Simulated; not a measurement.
Working through a conversion between chain and input file of Ag3Au, space group I4/mmm

Computed with an electronic-structure code, Python API.

The script reads `input.yaml`:
```yaml
crystal:
  lattice:
    - [-2.059501, 2.059501, 4.097601]
    - [2.059501, -2.059501, 4.097601]
    - [2.059501, 2.059501, -4.097601]
  atoms:
    - { symbol: Ag, position: [0.75, 0.25, 0.5] }
    - { symbol: Ag, position: [0.25, 0.75, 0.5] }
    - { symbol: Ag, position: [0.5, 0.5, 0.0] }
    - { symbol: Au, position: [0.0, 0.0, 0.0] }
kpoints:
  mp_grid: { grid: [8, 8, 8] }
hamiltonian:
  xc: r2scan
scf:
  occupations: { method: cold, width: 0.05 }
basis:
  ecutwfc: "600 eV"
output:
  forces: true
  stress: true
md:
  timestep: 1.0
  n_steps: 500
  ensemble: nvt_langevin
  temperature: 300.0
```

Interactive session:
```pycon
>>> import dft as az
>>> base = az.Calculation.from_yaml("input.yaml")
>>> print(base.to_python())
(
    az.Lattice.of(((-2.059501, 2.059501, 4.097601), (2.059501, -2.059501, 4.097601), (2.059501, 2.059501, -4.097601)))
    .atom("Ag", (0.75, 0.25, 0.5))
    .atom("Ag", (0.25, 0.75, 0.5))
    .atom("Ag", (0.5, 0.5, 0.0))
    .atom("Au", (0.0, 0.0, 0.0))
    .calculation()
    .basis(cutoff=600.0)
    .kpoints(8, 8, 8)
    .functional("r2scan")
    .occupations(method="cold", width=0.05)
    .md(timestep=1.0, steps=500, ensemble="nvt_langevin", temperature=300.0)
    .forces()
    .stress()
)
```

The input is only written out: it wasn't run, and its settings aren't tested. The structure comes from a database and needn't be a stable phase.

The run behind this (4 atoms in its input) took 0.4 s on one thread of Arm Neoverse V2. The host was shared, and the program was a development build.
